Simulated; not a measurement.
# Co: what the functional changes, part 2 of 2

How much do pressure and electronic structure of Co hang on the functional? The cell is held and solved under LDA, PBEsol, r²SCAN.

Several functionals; a database cell (COD). Earlier steps stand in the parts before.

## (7) r²SCAN, PAW

The COD cell was measured well above room temperature, so it is larger than a cold one.

input.yaml

```yaml
crystal:
  lattice:
    - [0.0, 1.7957, 1.7957]
    - [1.7957, 0.0, 1.7957]
    - [1.7957, 1.7957, 0.0]
  atoms:
    - { symbol: Co, position: [0.0, 0.0, 0.0], spin: 2.0 }
magnetization:
  spin_polarized: true
kpoints:
  mp_grid: { grid: [16, 16, 16] }
  band_path:
    path:
      - [0.0, 0.0, 0.0]
      - [0.5, 0.0, 0.5]
      - [0.625, 0.25, 0.625]
      - [0.375, 0.375, 0.75]
      - [0.0, 0.0, 0.0]
      - [0.5, 0.5, 0.5]
      - [0.5, 0.25, 0.75]
      - [0.5, 0.0, 0.5]
    npoints: 5
scf:
  occupations: { method: fermi_dirac, width: 0.08 }
hamiltonian:
  xc: r2scan
  pseudopotentials: { kind: paw }
output:
  forces: true
  stress: true
  eigenvalues: true
  efg: { contact_densities: true }
```

Standard output:

```text
Engine: dft
Pseudopotentials: kind: paw
Pseudopotential: Co, paw, valence charge 17, recommended cutoff 500 eV (meta_gga)
Functional definition: r2SCAN
  parameter k0 = 0.174
  parameter k1 = 0.065
  parameter a1 = 4.9479
  exchange = r2scan_x(k0 = k0, k1 = k1, a1 = a1)
  correlation = r2scan_c
Crystal: 1 atoms, lattice volume = 11.581 Å³
Basis set: ecut = 500 eV, 283 PW (Γ), exchange–correlation on 80×80×80 points (64 copies of the dense FFT grid, shifted against one another)
Bands: 14, of which v1, the nominal top of the filled ones, is band 9 counted from 1 (8 counted from 0)
Symmetry: 48 space group operations
Space group: Fm-3m (ITA 225), of the structure as read, at distance tolerance 2.3e-5 Å
Magnetic group: BNS 225.116 (UNI 1618), of the structure as read, at distance tolerance 2.3e-5 Å
k-points: 145 of 4096
Non-local potential: Co, projectors of the file, l = 0: 3, l = 1: 2, l = 2: 3, l = 3: 1
PAW form: soft (Blöchl's): semilocal exchange-correlation on the pseudo side does not see the compensation charge
PAW frozen core: Co, regenerated for the run's functional (the file was generated under x = pbe(κ = 0.804, μ = 0.2195149727645171), c = pbe(β = 0.06672455060314922))
PAW one-centre angular grid: Co, 590 points (default); XC on 160 Gauss nodes
Initial density: superposition of atomic densities (chi_scale 0.1, normalization cell)
Starting moments: Σ|m| = 2 μB on 1 of 1 site
Initial wavefunctions: pseudopotential atomic-orbital guess
Functional: x = r2scan, c = r2scan; τ floored in thin density (d = 2e-4 eV/Å³)
SCF iter   1: F=—  HF=-5131.098921 eV  |F-HF|=—  |Δ(HF+E_count)|=         —  Δρ=1.07e-1 (↑1.01e-2 ↓1.07e-1)  dr2=9.02e-1  dr2_τ=8.95e-3  dr2_m=2.63e-1  M=1.961 μB ∫|m|=2.078 μB  β_m=1.00  ethr=3.10e-3  ⟨swp⟩=5.3  Hψ=20152  notcnv=0
Mixer restart at iter 1: flushing history
preconditioner: auto → none  [metal: Δε(μ)=0.019 eV  Ē_g=15.431 eV  σ=0.080 eV  W_gap=0.06  n_scr=0 (ndim 8)  ℏωp=32.7 eV  f_vac=0.000  D(μ)=1.01/eV (n_scr^D=14)]
SCF iter   2: F=—  HF=-5130.874551 eV  |F-HF|=—  |Δ(HF+E_count)|=   2.24e-1  Δρ=3.09e-2 (↑3.09e-2 ↓1.09e-2)  dr2=7.05e-2  dr2_τ=4.53e-3  dr2_m=1.68e-2  M=1.923 μB ∫|m|=2.153 μB  β_m=1.00  ethr=3.10e-3  ⟨swp⟩=2.8  Hψ=9315  notcnv=0  defer=92  κ⁻¹=1.0e0(r=1)
SCF iter   3: F=—  HF=-5131.139480 eV  |F-HF|=—  |Δ(HF+E_count)|=         —  Δρ=1.54e-2 (↑1.54e-2 ↓8.95e-3)  dr2=9.09e-3  dr2_τ=3.80e-4  dr2_m=9.67e-3  M=1.949 μB ∫|m|=2.212 μB  β_m=1.00  ethr=4.14e-4  ⟨swp⟩=2.5  Hψ=7598  notcnv=0  defer=92
Mixer restart at iter 3: flushing history
SCF iter   4: F=—  HF=-5131.283876 eV  |F-HF|=—  |Δ(HF+E_count)|=   1.44e-1  Δρ=8.82e-3 (↑6.05e-3 ↓8.82e-3)  dr2=8.25e-3  dr2_τ=2.26e-4  dr2_m=3.01e-4  M=1.934 μB ∫|m|=2.212 μB  β_m=1.00  ethr=5.35e-5  ⟨swp⟩=2.3  Hψ=7911  notcnv=0  defer=90  κ⁻¹=1.0e0(r=1)
SCF iter   5: F=—  HF=-5131.374674 eV  |F-HF|=—  |Δ(HF+E_count)|=   9.08e-2  Δρ=8.45e-3 (↑4.57e-3 ↓8.45e-3)  dr2=6.52e-3  dr2_τ=1.72e-4  dr2_m=4.85e-4  M=1.922 μB ∫|m|=2.203 μB  β_m=1.00  ethr=4.86e-5  ⟨swp⟩=2.4  Hψ=7427  notcnv=0  defer=90  κ⁻¹=1.8e-2(r=2)
SCF iter   6: F=—  HF=-5131.518511 eV  |F-HF|=—  |Δ(HF+E_count)|=   1.44e-1  Δρ=5.27e-3 (↑3.07e-3 ↓5.27e-3)  dr2=2.39e-3  dr2_τ=4.25e-5  dr2_m=2.48e-4  M=1.878 μB ∫|m|=2.157 μB  β_m=1.00  ethr=3.84e-5  ⟨swp⟩=2.2  Hψ=8117  notcnv=0  defer=90  κ⁻¹=1.7e-3(r=3)
SCF iter   7: F=—  HF=-5131.520325 eV  |F-HF|=—  |Δ(HF+E_count)|=   1.81e-3  Δρ=2.53e-3 (↑1.81e-3 ↓2.53e-3)  dr2=3.67e-4  dr2_τ=1.63e-5  dr2_m=3.60e-5  M=1.859 μB ∫|m|=2.125 μB  β_m=1.00  ethr=1.41e-5  ⟨swp⟩=2.0  Hψ=9986  notcnv=0  defer=102  κ⁻¹=1.1e-3(r=4)
SCF iter   8: F=—  HF=-5131.528473 eV  |F-HF|=—  |Δ(HF+E_count)|=   8.15e-3  Δρ=2.25e-3 (↑1.32e-3 ↓2.25e-3)  dr2=2.08e-4  dr2_τ=6.51e-6  dr2_m=2.55e-5  M=1.869 μB ∫|m|=2.134 μB  β_m=1.00  ethr=2.16e-6  ⟨swp⟩=2.0  Hψ=7383  notcnv=0  defer=99  κ⁻¹=6.3e-4(r=5)
SCF iter   9: F=—  HF=-5131.530351 eV  |F-HF|=—  |Δ(HF+E_count)|=   1.88e-3  Δρ=1.45e-3 (↑1.27e-3 ↓1.45e-3)  dr2=8.82e-5  dr2_τ=3.86e-6  dr2_m=4.62e-5  M=1.866 μB ∫|m|=2.128 μB  β_m=1.00  ethr=1.22e-6  ⟨swp⟩=2.1  Hψ=5980  notcnv=0  defer=103  κ⁻¹=6.3e-4(r=6)
SCF iter  10: F=—  HF=-5131.531509 eV  |F-HF|=—  |Δ(HF+E_count)|=   1.16e-3  Δρ=5.79e-4 (↑5.79e-4 ↓5.40e-4)  dr2=1.13e-5  dr2_τ=7.92e-7  dr2_m=2.77e-5  M=1.858 μB ∫|m|=2.114 μB  β_m=1.00  ethr=5.19e-7  ⟨swp⟩=2.0  Hψ=7290  notcnv=0  defer=103  κ⁻¹=8.1e-5(r=7)
SCF iter  11: F=—  HF=-5131.532169 eV  |F-HF|=—  |Δ(HF+E_count)|=   6.60e-4  Δρ=3.18e-4 (↑1.86e-4 ↓3.18e-4)  dr2=1.90e-6  dr2_τ=1.55e-7  dr2_m=4.44e-6  M=1.863 μB ∫|m|=2.120 μB  β_m=1.00  ethr=6.62e-8  ⟨swp⟩=2.6  Hψ=7154  notcnv=0  defer=103  κ⁻¹=1.8e-5(r=8)
SCF iter  12: F=—  HF=-5131.532183 eV  |F-HF|=—  |Δ(HF+E_count)|=   1.34e-5  Δρ=7.94e-5 (↑4.32e-5 ↓7.94e-5)  dr2=1.91e-7  dr2_τ=1.33e-8  dr2_m=3.43e-7  M=1.862 μB ∫|m|=2.118 μB  β_m=1.00  ethr=1.12e-8  ⟨swp⟩=2.0  Hψ=6649  notcnv=0  defer=103  κ⁻¹=5.8e-6(r=8)
SCF iter  13: F=—  HF=-5131.532196 eV  |F-HF|=—  |Δ(HF+E_count)|=   1.36e-5  Δρ=1.94e-5 (↑1.73e-5 ↓1.94e-5)  dr2=1.26e-8  dr2_τ=1.59e-9  dr2_m=3.00e-8  M=1.862 μB ∫|m|=2.118 μB  β_m=1.00  ethr=1.13e-9  ⟨swp⟩=2.0  Hψ=6641  notcnv=0  defer=103  κ⁻¹=6.0e-7(r=8)
SCF iter  14: F=—  HF=-5131.532199 eV  |F-HF|=—  |Δ(HF+E_count)|=   2.51e-6  Δρ=1.50e-5 (↑6.49e-6 ↓1.50e-5)  dr2=2.45e-8  dr2_τ=3.28e-10  dr2_m=4.06e-9  M=1.862 μB ∫|m|=2.118 μB  β_m=1.00  ethr=7.39e-11  ⟨swp⟩=2.5  Hψ=6879  notcnv=0  defer=103  κ⁻¹=2.9e-7(r=8)
SCF iter  15: F=—  HF=-5131.532200 eV  |F-HF|=—  |Δ(HF+E_count)|=   1.70e-6  Δρ=6.99e-6 (↑2.21e-6 ↓6.99e-6)  dr2=3.25e-9  dr2_τ=4.35e-11  dr2_m=1.64e-9  M=1.862 μB ∫|m|=2.119 μB  β_m=1.00  ethr=7.39e-11  ⟨swp⟩=2.3  Hψ=6749  notcnv=0  defer=103  κ⁻¹=4.2e-7(r=8)
SCF iter  16: F=—  HF=-5131.532201 eV  |F-HF|=—  |Δ(HF+E_count)|=   3.13e-7  Δρ=3.09e-6 (↑1.16e-6 ↓3.09e-6)  dr2=6.84e-10  dr2_τ=1.01e-11  dr2_m=2.57e-10  M=1.862 μB ∫|m|=2.119 μB  β_m=1.00  ethr=1.91e-11  ⟨swp⟩=2.0  Hψ=6651  notcnv=0  defer=103  κ⁻¹=7.1e-8(r=8)
SCF iter  17: F=-5131.532201 eV  HF=-5131.532201 eV  |F-HF|=2.33e-10  |Δ(HF+E_count)|=   8.48e-8  Δρ=1.62e-6 (↑3.29e-7 ↓1.62e-6)  dr2=2.30e-10  dr2_τ=1.74e-12  dr2_m=5.77e-11  M=1.862 μB ∫|m|=2.119 μB  ethr=4.03e-12  ⟨swp⟩=2.9  Hψ=14219  notcnv=0
SCF 1 converged in 17 iterations: F = -5131.532201 eV  dr2 = 2.30e-10
this state was not tested for a lower state beside it, because the mixer in use, unlike msr1, does not test its closes by its own steps (another_mixer; see scf.mixing.algorithm and scf.lower_state_search)
NSCF: frozen V_eff on 36 k-points
SCF converged after 17 iterations
Magnetization: 1.8623 μB (9.4311 up, 7.5689 down)
Absolute magnetization: 2.1196 μB (∫|ρ↑−ρ↓|, with the PAW one-centre terms)
Spin contamination: 0.0606 ħ² per cell (⟨S²⟩ above its minimum at these occupations)
Per-site moments (μB) at R_I (Å): [(1.975695091438263, 1.047545108755764)]
Free energy (F): -5131.532201 eV
Harris-Foulkes:  -5131.532201 eV  (|F-HF|=2.33e-10)
Internal energy: -5131.517920 eV  (E = F + TS)
E sigma→0 (E₀):  -5131.525060 eV
Entropy (-TS):   -0.014281 eV (-14.281 meV/atom)
Fermi energy:    17.596999 eV
--- Per-component energies (eV) ---
  E_band       = -291.460064
  E_kinetic    = 451.731688
  E_local      = -2926.662051  (includes V_loc(G=0)·N_el)
  E_nonlocal   = 456.860325
  E_hartree    = 1223.922595
  E_xc         = -156.852412
  E_vxc        = -228.755089  (∫ρ·V_xc dr)
  E_paw        = -1523.892179  (= ΣΔE_a)
  E_vpaw       = -507.118473  (= ΣTr[D̂ρ^β])
  E_aug_tail   = 0.000036  (compensation charges beyond the density's cutoff)
  E_vtau       = 14.639393  (kinetic-family band-sum trace: ∫τ·v_τ [+ j·A + Jᵃ·Aᵃ] dr)
  E_ewald      = -2656.330715
  E_core_change = -0.295206  (= ΣΔE_core)
  E_smearing   = -0.014281  (= −TS)
  E_closure    = 0.000000  (closes the sum)
  Σ components = -5131.532201   (vs F -5131.532201, Δ=0.00e0)
--- Forces (eV/Å), atoms counted from 1 ---
  atom   1  Co    -0.00000000     0.00000000    -0.00000000
  max |Σ_I F_I| component: 1.56e-31 eV/Å
--- Stress (GPa, compression-positive) ---
      -12.285061       0.000000      -0.000000
        0.000000     -12.285061      -0.000000
        0.000000       0.000000     -12.285061
  P = ⅓ Tr σ = -12.2851 GPa (-122.851 kbar)
--- PAW observables at the nuclei: V_zz in 10²¹ V/m², potentials from the cell's mean, atoms counted from 1 ---
  atom   1  Co V_zz =    -0.000000   η = 0.0000   by run symmetry: forbidden
            electrostatic potential = -3391.577391 V   contact ρ = 114582.678703 e/Å³   contact ρ_s (e/Å³): all electrons -2.309640, valence +2.997648
--- Band table (eV; the first three rows and the last of 290) ---
  k-point 0 ↑: bands = ["-82.9989", "-44.6528", "-44.6528", "-44.6528", "8.1921", "14.1820", "14.1820", "14.1820", "14.6929", "14.6929", "40.3058", "44.2149", "44.2149", "44.2149"]
  k-point 1 ↑: bands = ["-82.9975", "-44.6625", "-44.6542", "-44.6542", "8.3454", "14.1434", "14.2155", "14.2155", "14.6806", "14.6806", "39.8490", "42.5101", "43.8796", "43.8796"]
  k-point 2 ↑: bands = ["-82.9933", "-44.6899", "-44.6581", "-44.6581", "8.7953", "14.0442", "14.2763", "14.2763", "14.6828", "14.6828", "37.6514", "41.4188", "43.2543", "43.2543"]
  k-point 144 ↓: bands = ["-79.7528", "-41.6899", "-41.6899", "-41.6061", "14.8305", "15.1180", "15.1180", "18.3858", "18.5533", "25.4170", "25.4170", "27.9991", "29.3156", "47.4267"]
```

Run time: 17 s. Hardware: 1 thread, shared host.

Read from it: pressure -12.29 GPa; no gap; spin moments Co 1.98 μB.

## (8) Functionals side by side

```
         run  pressure (GPa)  moment Co (μB)  SCF cycles, all passes   time
   LDA, LAPW          -27.43            1.68                       8   23 s
    LDA, PAW          -27.34            1.69                      10  7.5 s
PBEsol, LAPW          -19.65            1.75                       8   24 s
 PBEsol, PAW          -19.63            1.76                      10  7.7 s
r²SCAN, LAPW          -11.81            1.94                      13   55 s
 r²SCAN, PAW          -12.29            1.98                      17   17 s
```

## (9) Outcome

The summary covers parts 1 to 2.

```
               quantity       value
   pressure, LDA (LAPW)  -27.43 GPa
pressure, PBEsol (LAPW)  -19.65 GPa
pressure, r²SCAN (LAPW)  -11.81 GPa
```

In words: LAPW pressures run LDA (-27.4 GPa) < PBEsol (-19.6 GPa) < r²SCAN (-11.8 GPa); a lower pressure means a smaller equilibrium volume. Over the pairs set side by side here (LDA, PBEsol, r²SCAN), PAW stays within 0.48 GPa of LAPW. The magnetic state is the one reached from the start moments in this cell; it needn't be the ground state.
